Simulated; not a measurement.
What does the program print for the nuclei with this input?

The cell is a computed structure from the Materials Project (it need not be an observed phase), atoms as given.

```yaml
crystal:
  lattice:
    - [6.115666, -2.75672, 0.0]
    - [6.115666, 2.75672, 0.0]
    - [-5.948668, 0.0, 7.763675]
  atoms:
    - { symbol: Zn, position: [0.426658, 0.573342, 0.25] }
    - { symbol: Zn, position: [0.573342, 0.426658, 0.75] }
    - { symbol: H, position: [0.644585, 0.873365, 0.349093] }
    - { symbol: H, position: [0.126635, 0.355415, 0.150907] }
    - { symbol: H, position: [0.507383, 0.805418, 0.143038] }
    - { symbol: H, position: [0.194582, 0.492617, 0.356962] }
    - { symbol: H, position: [0.492617, 0.194582, 0.856962] }
    - { symbol: H, position: [0.873365, 0.644585, 0.849093] }
    - { symbol: H, position: [0.355415, 0.126635, 0.650907] }
    - { symbol: H, position: [0.805418, 0.507383, 0.643038] }
    - { symbol: C, position: [0.874523, 0.023254, 0.149527] }
    - { symbol: C, position: [0.023254, 0.874523, 0.649527] }
    - { symbol: C, position: [0.125477, 0.976746, 0.850473] }
    - { symbol: C, position: [0.976746, 0.125477, 0.350473] }
    - { symbol: O, position: [0.392021, 0.267401, 0.758844] }
    - { symbol: O, position: [0.039438, 0.7795, 0.074308] }
    - { symbol: O, position: [0.732599, 0.607979, 0.741156] }
    - { symbol: O, position: [0.2205, 0.960562, 0.425692] }
    - { symbol: O, position: [0.267401, 0.392021, 0.258844] }
    - { symbol: O, position: [0.607979, 0.732599, 0.241156] }
    - { symbol: O, position: [0.809335, 0.36657, 0.42495] }
    - { symbol: O, position: [0.36657, 0.809335, 0.92495] }
    - { symbol: O, position: [0.7795, 0.039438, 0.574308] }
    - { symbol: O, position: [0.63343, 0.190665, 0.07505] }
    - { symbol: O, position: [0.960562, 0.2205, 0.925692] }
    - { symbol: O, position: [0.190665, 0.63343, 0.57505] }
kpoints:
  mp_grid: { grid: [6, 6, 4] }
scf:
  occupations: { method: fermi_dirac, width: 0.05 }
hamiltonian:
  xc: r2scan
  pseudopotentials: { kind: paw }
output:
  forces: true
  stress: true
  populations: true
  efg:
    quadrupole_moments_barn: { Zn: 0.122, H: 0.00285783, O: -0.02558 }
    contact_densities: true
```

```sh
dft run input.yaml --threads 1 --pin off --max-ram 2560MiB --backend cpu --events-out ev --progress --plain --runs-dir out
```

Of the output, the block on the nuclei alone is shown; the set-up, the SCF iterations, energies, forces and stress are cut. One atom of each set with nearly equal values is shown.

```
--- PAW observables at the nuclei: V_zz in 10²¹ V/m², potentials from the cell's mean, atoms counted from 1 ---
  atom   1  Zn V_zz =    +3.438510   η = 0.7288   by run symmetry: allowed   C_q = +10.1434 MHz
            electrostatic potential = -3938.995214 V   contact ρ = 166423.529702 e/Å³
  atom   3  H  V_zz =    +3.182453   η = 0.1165   by run symmetry: allowed   C_q = +0.2199 MHz
            electrostatic potential = -35.065882 V   contact ρ = 2.760254 e/Å³
  atom   5  H  V_zz =    +3.187207   η = 0.1141   by run symmetry: allowed   C_q = +0.2202 MHz
            electrostatic potential = -35.058353 V   contact ρ = 2.759445 e/Å³
  atom  11  C  V_zz =    +3.567393   η = 0.2887   by run symmetry: allowed
            electrostatic potential = -405.983348 V   contact ρ = 865.494883 e/Å³
  atom  15  O  V_zz =   -13.363770   η = 0.7468   by run symmetry: allowed   C_q = +8.2658 MHz
            electrostatic potential = -616.678574 V   contact ρ = 2149.537785 e/Å³
  atom  16  O  V_zz =   -10.670448   η = 0.8050   by run symmetry: allowed   C_q = +6.5999 MHz
            electrostatic potential = -616.594439 V   contact ρ = 2152.439258 e/Å³
  atom  21  O  V_zz =   -10.811220   η = 0.8064   by run symmetry: allowed   C_q = +6.6870 MHz
            electrostatic potential = -616.624175 V   contact ρ = 2152.274359 e/Å³
```

The run took 3.1 min of wall time (3.1 min of CPU time) and 1.7 GiB at its peak, on 1 thread of Arm Neoverse V2 (aarch64; 8 cores open to the job, memory cap 2.5 GiB, no GPU), a shared host with a load of 0.5 a core.

At this cell the principal stresses reach 7 GPa in size with r2SCAN, which can matter for small gradients. The largest force is 0.8 eV/Å, so the atoms aren't at the calculated equilibrium and relaxing them would move these values. With these PAW files V_zz is typically within 2 to 3 % of all-electron values, but misses above 10 % occur on Zn. The lattice is static: at room temperature water may turn and average the couplings of its hydrogen.
